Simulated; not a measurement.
# LaSi3Ir (I4mm): notebook

Runs on LaSi3Ir. Level: PBEsol+U. Tasks: relaxation of cell and atoms.

All numbers are computed with an electronic-structure code; they aren't measurements. Logs are shortened: lines on timing, memory, paths and dates and some standing lists are left out, and cuts for length are marked.

## 1. The crystal as given

Symmetry: I4mm, No. 107, tetragonal system. The conventional cell has a = 4.278 Å, b = 4.278 Å, c = 9.830 Å, α = 90.00°, β = 90.00°, γ = 90.00°. Around Ir (site symmetry 4mm) lie 5 Si at 2.38 to 2.40 Å. La (site symmetry 4mm) is surrounded by 12 Si at 3.15 to 3.34 Å and 5 Ir at 3.39 Å. Around Si (site symmetry 4mm) lie 1 Ir at 2.40 Å and 4 Si at 2.60 Å. Si (site symmetry 2mm) is surrounded by 2 Ir at 2.38 Å and 2 Si at 2.60 Å.

## 2. Relaxation of cell and atoms, PBEsol+U

input.yaml reads:

```yaml
crystal:
  lattice:
    - [-2.139, 2.139, 4.915]
    - [2.139, -2.139, 4.915]
    - [2.139, 2.139, -4.915]
  atoms:
    - { symbol: Ir, position: [0.6553, 0.6553, 0.0] }
    - { symbol: La, position: [0.0, 0.0, 0.0] }
    - { symbol: Si, position: [0.4112, 0.4112, 0.0] }
    - { symbol: Si, position: [0.2615, 0.7615, 0.5] }
    - { symbol: Si, position: [0.7615, 0.2615, 0.5] }
hamiltonian:
  xc: pbesol
  pseudopotentials: { kind: paw }
  hubbard:
    sites:
      - { species: Ir, l: d, u_eff: 6.0 }
      - { species: La, l: f, u_eff: 6.0 }
kpoints:
  mp_grid: { grid: [9, 9, 9] }
scf:
  occupations: { method: fermi_dirac, width: 0.05 }
output:
  forces: true
  stress: true
  eigenvalues: true
  write_density: true
  write_potential: true
  elf: true
  volumetric_format: npy
relax:
  f_tol: 0.01
  max_steps: 40
  cell: { stress_tol: 0.05 }
```

Potentials or basis: built-in PAW.

Command:

```console
> dft run input.yaml --threads 2 --pin off --max-ram 5632MiB --backend cpu --events-out ev --progress --plain --runs-dir out
```

Standard output:

```text
Warning: RAYON_NUM_THREADS=2 ignored (pool sized by the plan → 2); use --threads N
Ir: projections on atomic orbitals take those of the free atom [Kr 4d10 4f14] 5s2 5p6 5d7 6s2, of charge +0.00 (hamiltonian.pseudopotentials.projection_atoms); the dataset's partial waves leave at most 8.4e-5 of an orbital's norm unspanned inside its sphere
La: projections on atomic orbitals take those of the free atom [Kr 4d10] 4f0 5s2 5p6 5d1 6s2, of charge +0.00 (hamiltonian.pseudopotentials.projection_atoms); the dataset's partial waves leave at most 1.9e-5 of an orbital's norm unspanned inside its sphere
Si: projections on atomic orbitals take those of the free atom [Ne] 3s2 3p2, of charge +0.00 (hamiltonian.pseudopotentials.projection_atoms); the dataset's partial waves leave at most 6.1e-8 of an orbital's norm unspanned inside its sphere
Engine: dft, aarch64-unknown-linux-gnu
Pseudopotentials: kind: paw
Pseudopotential: Ir, paw, valence charge 17, recommended cutoff 420 eV (normal), Ir.paw
Pseudopotential: La, paw, valence charge 11, recommended cutoff 420 eV (normal), La.paw
Pseudopotential: Si, paw, valence charge 4, recommended cutoff 420 eV (normal), Si.paw
Functional definition: PBEsol
  exchange = pbesol_x
  correlation = pbesol_c
Crystal: 5 atoms, lattice volume = 89.951 Å³
Basis set: ecut = 420 eV, 1753 PW (Γ), exchange–correlation on 80×80×80 points (8 copies of the dense FFT grid, shifted against one another)
Bands: 25, of which v1, the nominal top of the filled ones, is band 20 counted from 1 (19 counted from 0)
Symmetry: 8 space group operations
Space group: I4mm (ITA 107), of the structure as read, at distance tolerance 4.5e-5 Å
k-points: 75 of 729 (time reversal used)
Non-local potential: Ir, projectors of the file, l = 0: 3, l = 1: 2, l = 2: 2, l = 3: 1
Non-local potential: La, projectors of the file, l = 0: 3, l = 1: 2, l = 2: 2, l = 3: 3
Non-local potential: Si, projectors of the file, l = 0: 2, l = 1: 2, l = 2: 2
PAW form: soft (Blöchl's): semilocal exchange-correlation on the pseudo side does not see the compensation charge
PAW frozen core: Ir, regenerated for the run's functional, and the local potential with it (the file was generated under x = pbe(κ = 0.804, μ = 0.2195149727645171), c = pbe(β = 0.06672455060314922))
PAW frozen core: La, regenerated for the run's functional, and the local potential with it (the file was generated under x = pbe(κ = 0.804, μ = 0.2195149727645171), c = pbe(β = 0.06672455060314922))
PAW frozen core: Si, regenerated for the run's functional, and the local potential with it (the file was generated under x = pbe(κ = 0.804, μ = 0.2195149727645171), c = pbe(β = 0.06672455060314922))
PAW one-centre angular grid: Ir, 590 points (default); XC on 64 Gauss nodes
PAW one-centre angular grid: La, 590 points (default); XC on 64 Gauss nodes
PAW one-centre angular grid: Si, 110 points (default); XC on 64 Gauss nodes
Initial density: superposition of atomic densities (chi_scale 0.1, normalization cell, long waves kept (reshape's long-wave potential 0.00 eV rms))
Initial wavefunctions: pseudopotential atomic-orbital guess
Functional: x = pbesol(κ = 0.804, μ = 0.12345679012345678), c = pbesol(β = 0.046)
SCF iter   1: F=—  HF=-19824.908281 eV  |F-HF|=—  |Δ(HF+E_count)|=         —  Δρ=5.20e-2  dr2=3.88e0  ethr=3.10e-3  ⟨swp⟩=7.3  Hψ=9330  notcnv=0
preconditioner: auto → Kerker (q_TF=auto, 2.384 Å⁻¹)  [metal: Δε(μ)=0.038 eV  Ē_g=9.177 eV  σ=0.050 eV  W_gap=0.19  n_scr=14 (ndim 8)  ℏωp=21.4 eV  f_vac=0.000  D(μ)=1.71/eV (n_scr^D=10)]
SCF iter   2: F=—  HF=-19824.506063 eV  |F-HF|=—  |Δ(HF+E_count)|=   4.02e-1  Δρ=2.08e-2  dr2=7.40e-1  ethr=3.10e-3  ⟨swp⟩=3.5  Hψ=4838  notcnv=0  defer=12
SCF iter   3: F=—  HF=-19824.592846 eV  |F-HF|=—  |Δ(HF+E_count)|=   8.68e-2  Δρ=1.24e-2  dr2=2.85e-1  ethr=1.85e-3  ⟨swp⟩=2.9  Hψ=2419  notcnv=0  defer=12
SCF iter   4: F=—  HF=-19824.558563 eV  |F-HF|=—  |Δ(HF+E_count)|=   3.43e-2  Δρ=2.73e-3  dr2=8.57e-3  ethr=7.11e-4  ⟨swp⟩=3.3  Hψ=3636  notcnv=0  defer=12
SCF iter   5: F=—  HF=-19824.557844 eV  |F-HF|=—  |Δ(HF+E_count)|=   7.19e-4  Δρ=4.30e-4  dr2=3.70e-4  ethr=2.14e-5  ⟨swp⟩=2.2  Hψ=3244  notcnv=0  defer=12
SCF iter   6: F=—  HF=-19824.557768 eV  |F-HF|=—  |Δ(HF+E_count)|=   7.61e-5  Δρ=1.26e-4  dr2=2.50e-5  ethr=9.26e-7  ⟨swp⟩=2.1  Hψ=2878  notcnv=0  defer=12
SCF iter   7: F=—  HF=-19824.557776 eV  |F-HF|=—  |Δ(HF+E_count)|=   8.27e-6  Δρ=3.61e-5  dr2=1.80e-6  ethr=6.24e-8  ⟨swp⟩=2.1  Hψ=2939  notcnv=0  defer=12
SCF iter   8: F=-19824.557776 eV  HF=-19824.557776 eV  |F-HF|=6.77e-9  |Δ(HF+E_count)|=   3.05e-7  Δρ=4.39e-6  dr2=2.24e-8  ethr=2.50e-10  ⟨swp⟩=13.5  Hψ=17427  notcnv=0
SCF 1 converged in 8 iterations: F = -19824.557776 eV  dr2 = 2.24e-8
relax step   1: F+E_penalty+E_count = -19824.55777580 eV  Δ(F+E_penalty+E_count) = +0.000e0 eV  max|allowed force component| = 6.185e-2 eV/Å  Δτ_max = 0.0000 Å  P = -0.820 GPa  Ω = 89.951 Å³  (8 SCF iters, dr2 threshold 1.00e-7 eV, accepted)
[... 29 lines left out ...]
SCF iter   3: F=—  HF=-19824.559578 eV  |F-HF|=—  |Δ(HF+E_count)|=   1.82e-6  Δρ=1.40e-5  dr2=4.73e-7  ethr=1.56e-8  ⟨swp⟩=2.0  Hψ=2659  notcnv=0
SCF iter   4: F=—  HF=-19824.559578 eV  |F-HF|=—  |Δ(HF+E_count)|=   1.20e-7  Δρ=5.04e-6  dr2=2.81e-8  ethr=1.18e-9  ⟨swp⟩=2.1  Hψ=2792  notcnv=0
SCF iter   5: F=-19824.559578 eV  HF=-19824.559578 eV  |F-HF|=3.38e-10  |Δ(HF+E_count)|=   5.07e-9  Δρ=9.70e-7  dr2=8.28e-10  ethr=5.92e-11  ⟨swp⟩=8.9  Hψ=12507  notcnv=0
SCF 4 converged in 5 iterations: F = -19824.559578 eV  dr2 = 8.28e-10
relax step   4: F+E_penalty+E_count = -19824.55957798 eV  Δ(F+E_penalty+E_count) = -1.947e-5 eV  max|allowed force component| = 7.093e-3 eV/Å  Δτ_max = 0.0011 Å  P = -0.001 GPa  Ω = 89.405 Å³  energy of the carried Pulay correction = +9.757e-5 eV  (5 SCF iters, dr2 threshold 2.37e-8 eV, accepted)
Initial wavefunctions: pseudopotential atomic-orbital guess (no wavefunctions were taken with the density)
iter 1 solved again at ethr=1.75e-7 eV; its pass at ethr=3.10e-3 eV (dr2=6.99e-5 eV) is discarded
SCF iter   1: F=—  HF=-19824.559472 eV  |F-HF|=—  |Δ(HF+E_count)|=         —  Δρ=7.73e-6  dr2=9.48e-9  ethr=1.75e-7  ⟨swp⟩=3.6  Hψ=15437  notcnv=0
eigensolver tolerance schedule: the retry pair's looser diagonalisation over-reported the residual by 7373.98 of it (diagonalisation noise at 0.71 of the residual, at the tolerance the schedule requests for it); recorded, not acted on — ethr = c·dr2/N_el stays at c = 1.0e-1
SCF iter   2: F=—  HF=-19824.559486 eV  |F-HF|=—  |Δ(HF+E_count)|=   1.37e-5  Δρ=3.99e-6  dr2=2.24e-9  ethr=2.37e-11  ⟨swp⟩=3.2  Hψ=4160  notcnv=0
SCF iter   3: F=-19824.559486 eV  HF=-19824.559486 eV  |F-HF|=1.82e-11  |Δ(HF+E_count)|=   1.03e-9  Δρ=3.60e-7  dr2=4.91e-11  ethr=1.00e-12  ⟨swp⟩=8.0  Hψ=12538  notcnv=0
SCF 5 converged in 3 iterations: F = -19824.559486 eV  dr2 = 4.91e-11
relax step   5: F+E_penalty+E_count = -19824.55948564 eV  Δ(F+E_penalty+E_count) = +9.233e-5 eV  max|allowed force component| = 7.099e-3 eV/Å  Δτ_max = 0.0000 Å  P = -0.001 GPa  Ω = 89.405 Å³  stress off target by 2.14e-2 GPa  SCF on the basis re-selected at this cell (its energy is not comparable with the rows above)  (3 SCF iters)
basis re-selected at this cell: Δ(F+E_penalty+E_count) = +9.233e-5 eV, ΔP = -0.000 GPa vs the last step (what re-selecting the basis moved, of the pressure what is left beyond the Pulay correction that the steps carried, after the strain that the cell walked since its last selection, with what the two solves' SCF thresholds leave and, on support functions, any second-order correction that the steps lacked; it is no measure of the basis error at this ecutwfc). This SCF's stress stands 2.14e-2 GPa from its target on what of the cell is left free (relax.cell.stress_tol is 5.00e-2 GPa) and its largest allowed force component is 7.10e-3 eV/Å (relax.f_tol is 1.00e-2 eV/Å): within both
SCF converged after 3 iterations
Free energy (F): -19824.559486 eV
Harris-Foulkes:  -19824.559486 eV  (|F-HF|=1.82e-11)
Internal energy: -19824.547980 eV  (E = F + TS)
E sigma→0 (E₀):  -19824.553733 eV
Entropy (-TS):   -0.011506 eV (-2.301 meV/atom)
Fermi energy:    13.485991 eV
--- Per-component energies (eV) ---
  E_band       = -207.325905
  E_kinetic    = 949.692776
  E_local      = -2514.669499  (includes V_loc(G=0)·N_el)
  E_nonlocal   = 247.677873
  E_hartree    = 1014.716945
  E_xc         = -575.413573
  E_vxc        = -595.938567  (∫ρ·V_xc dr)
  E_hubbard    = 4.329457  (on-site DFT+U / exact-exchange correction)
  E_vhub       = -16.763337  (the Hubbard potential's part of the band-sum identity)
  E_paw        = -15913.463848  (= ΣΔE_a)
  E_vpaw       = -306.759098  (= ΣTr[D̂ρ^β])
  E_aug_tail   = 0.000090  (compensation charges beyond the density's cutoff)
  E_ewald      = -3037.947676
  E_core_change = 0.529476  (= ΣΔE_core)
  E_smearing   = -0.011506  (= −TS)
  E_closure    = -0.000000  (closes the sum)
  Σ components = -19824.559486   (vs F -19824.559486, Δ=0.00e0)
--- Forces (eV/Å), atoms counted from 1 ---
  atom   1  Ir    -0.00000000     0.00000000    -0.00709836
  atom   2  La    -0.00000000     0.00000000     0.00043188
  atom   3  Si    -0.00000000     0.00000000     0.00412006
  atom   4  Si    -0.00000000    -0.00000000     0.00127536
  atom   5  Si     0.00000000     0.00000000     0.00127536
  max |Σ_I F_I| component: 4.30e-6 eV/Å
--- Stress (GPa, compression-positive) ---
        0.008959      -0.000000      -0.000000
       -0.000000       0.008959       0.000000
       -0.000000      -0.000000      -0.021369
  P = ⅓ Tr σ = -0.0012 GPa (-0.012 kbar)
--- Band table (eV; the first three rows and the last of 75) ---
  k-point 0: bands = ["-77.0655", "-34.0972", "-34.0972", "-34.0663", "-19.2873", "-3.1848", "-2.9253", "-2.9253", "1.6503", "6.3719", "6.5391", "7.7979", "7.7979", "9.1676", "9.4915", "10.0446", "10.2422", "11.3125", "11.3125", "13.8850", "13.8850", "14.5829", "15.3649", "16.0749", "17.3526"]
  k-point 1: bands = ["-77.0655", "-34.0975", "-34.0974", "-34.0662", "-19.2835", "-3.1743", "-2.9832", "-2.9604", "1.8935", "6.0745", "6.5283", "7.5809", "7.9117", "9.0835", "9.7254", "10.0514", "10.3180", "11.5813", "11.6752", "12.5944", "13.5199", "14.7704", "15.8304", "16.7209", "16.9657"]
  k-point 2: bands = ["-77.0656", "-34.0983", "-34.0982", "-34.0659", "-19.2745", "-3.1621", "-3.0867", "-3.0475", "2.5188", "5.5139", "6.3807", "7.5245", "8.2553", "8.7587", "9.5522", "9.8495", "10.5312", "11.2406", "11.9208", "12.3031", "13.7254", "15.3099", "16.2812", "16.6113", "16.9031"]
  k-point 74: bands = ["-77.0659", "-34.0975", "-34.0971", "-34.0661", "-19.2841", "-3.3385", "-2.9754", "-2.9235", "2.6951", "5.3935", "6.0361", "8.0503", "8.1546", "8.1718", "9.1635", "10.1846", "10.6294", "11.4480", "13.3373", "14.0440", "14.2464", "14.9673", "15.4754", "15.6849", "16.0529"]
Occupation matrices written to <dir>
--- Relaxed structure (4 steps of the walk, 4 accepted, 1 SCFs on fresh bases) ---
  F+E_penalty+E_count = -19824.55948564 eV   max|allowed force component| = 7.099e-3 eV/Å   (the final SCF, on the basis selected at the relaxed cell)
  cell:  # Å, volume = 89.4051 Å³
    - [-2.1357827136531036, 2.1357827136531036, 4.899913266978152]
    - [2.1357827136531036, -2.1357827136531036, 4.899913266978152]
    - [2.1357827136531036, 2.1357827136531036, -4.899913266978152]
  atoms:
    - { symbol: Ir, position: [0.6549044645889446, 0.6549044645889446, -2.1424710613135496e-34] }
    - { symbol: La, position: [0.00040601246371191763, 0.00040601246371191763, 5.668184631884529e-35] }
    - { symbol: Si, position: [0.411219316773069, 0.411219316773069, -2.1243851598623435e-33] }
    - { symbol: Si, position: [0.26148510308713735, 0.7614851030871372, 0.49999999999999994] }
    - { symbol: Si, position: [0.7614851030871372, 0.26148510308713735, 0.49999999999999994] }
```

It took 82 s on 2 threads of Arm Neoverse V1, shared host; peak memory 0.63 GiB.

Results:

- Free energy: -19824.5595 eV
- Relaxed volume: 17.88 Å³/atom
- Relaxed cell: a = 5.756 Å, b = 5.756 Å, c = 5.756 Å, α = 136.44°, β = 136.44°, γ = 63.30°
- Space group after relaxing (to 0.05 Å): I4mm (No. 107)
- Energy gained by relaxing: 0.3 meV/atom
- Ionic steps: 5
- Pressure after relaxing: 0.0 GPa
- Largest force after relaxing: 0.007 eV/Å
- Band gap on the k mesh: none (metal or under the smearing width)

Forces on the atoms (eV/Å):
```
Ir   0.000  0.000 -0.007
La   0.000  0.000  0.000
Si   0.000  0.000  0.004
Si   0.000  0.000  0.001
Si   0.000  0.000  0.001
```

The path:
```csv
step,energy change (eV),largest force (eV/Å),volume (Å³)
1,0.0000,0.0618,89.95
2,-0.0015,0.0402,89.21
3,-0.0018,0.0195,89.38
4,-0.0018,0.0071,89.41
5,-0.0017,0.0071,89.41
```

Final structure:
```yaml
crystal:
  lattice:
    - [-2.13578, 2.13578, 4.89991]
    - [2.13578, -2.13578, 4.89991]
    - [2.13578, 2.13578, -4.89991]
  atoms:
    - { symbol: Ir, position: [0.65490, 0.65490, 0.00000] }
    - { symbol: La, position: [0.00041, 0.00041, 0.00000] }
    - { symbol: Si, position: [0.41122, 0.41122, 0.00000] }
    - { symbol: Si, position: [0.26149, 0.76149, 0.50000] }
    - { symbol: Si, position: [0.76149, 0.26149, 0.50000] }
```

Levels at points of the mesh, in eV from the Fermi level:
| k point | band 18 | band 19 | band 20 | band 21 | band 22 | band 23 |
| --- | --- | --- | --- | --- | --- | --- |
| (0.00, 0.00, 0.00) | -2.17 | -2.17 | 0.40 | 0.40 | 1.10 | 1.88 |

Eigenvalues of the final occupation matrices:
| site | spin | trace | eigenvalues |
| --- | --- | --- | --- |
| site 1 | 1 | 4.19 | 0.78 0.84 0.85 0.85 0.88 |
| site 2 | 1 | 0.05 | 0.00 0.00 0.01 0.01 0.01 0.01 0.01 |

Caveat: the magnetic or orbital state may not be the lowest; the plane-wave basis is chosen anew once the cell has moved, so the energies of steps on either side of that aren't comparable; U without spin polarisation on a metal has little footing; the PAW data sets come from PBE, with cores solved anew for the run's functional, which leaves a small shift of forces and pressure; the U is typed as a test and isn't derived for this compound. Spin-orbit coupling is left out, which matters for the levels of Ir, La.

## 3. Relaxation of cell and atoms, PBEsol+U

Changes to input.yaml since step 2:

```diff
@@ -16,4 +16,4 @@
     sites:
-      - { species: Ir, l: d, u_eff: 6.0 }
-      - { species: La, l: f, u_eff: 6.0 }
+      - { species: Ir, l: d, u_eff: 8.0 }
+      - { species: La, l: f, u_eff: 8.0 }
 kpoints:
@@ -26,6 +26,2 @@
   eigenvalues: true
-  write_density: true
-  write_potential: true
-  elf: true
-  volumetric_format: npy
 relax:
```

Potentials or basis: built-in PAW.

Command:

```console
> dft run input.yaml --threads 2 --pin off --max-ram 5632MiB --backend cpu --events-out ev --progress --plain --runs-dir out
```

Run time: 83 s. Hardware: 2 threads of Arm Neoverse V1, shared host; peak memory 0.62 GiB.

It converged, with:

* Free energy: -19823.1616 eV
* Relaxed volume: 17.92 Å³/atom
* Relaxed cell: a = 5.757 Å, b = 5.757 Å, c = 5.757 Å, α = 136.39°, β = 136.39°, γ = 63.38°
* Space group after relaxing (to 0.05 Å): I4mm (No. 107)
* Energy gained by relaxing: 0.2 meV/atom
* Ionic steps: 5
* Pressure after relaxing: 0.0 GPa
* Band gap on the k mesh: none (metal or under the smearing width)

Step by step:
| step | energy change (eV) | largest force (eV/Å) | volume (Å³) |
| --- | --- | --- | --- |
| 1 | 0.0000 | 0.0714 | 89.95 |
| 2 | -0.0005 | 0.1038 | 89.49 |
| 3 | -0.0012 | 0.0083 | 89.60 |
| 4 | -0.0012 | 0.0007 | 89.60 |
| 5 | -0.0012 | 0.0007 | 89.60 |

Final structure:
```xyz
5
Lattice="-2.1384 2.1384 4.8986 2.1384 -2.1384 4.8986 2.1384 2.1384 -4.8986" Properties=species:S:1:pos:R:3 pbc="T T T"
Ir    0.0000    0.0000    6.4193
La    0.0000    0.0000    0.0092
Si    0.0000    0.0000    4.0238
Si    2.1384    0.0000    2.5601
Si    0.0000    2.1384    2.5601
```

Levels at points of the mesh, in eV from the Fermi level:
| k point | band 18 | band 19 | band 20 | band 21 | band 22 | band 23 |
| --- | --- | --- | --- | --- | --- | --- |
| (0.00, 0.00, 0.00) | -2.33 | -2.33 | 0.48 | 0.48 | 1.08 | 1.84 |

Eigenvalues of the final occupation matrices:
```csv
site,spin,trace,eigenvalues
site 1,1,4.24,0.78 0.84 0.86 0.86 0.89
site 2,1,0.04,0.00 0.00 0.01 0.01 0.01 0.01 0.01
```

Caveat: the magnetic or orbital state may not be the lowest; the plane-wave basis is chosen anew once the cell has moved, so the energies of steps on either side of that aren't comparable; U without spin polarisation on a metal has little footing; the PAW data sets come from PBE, with cores solved anew for the run's functional, which leaves a small shift of forces and pressure; the U is typed as a test and isn't derived for this compound. The run has no spin-orbit coupling, so splittings on Ir, La are missing.
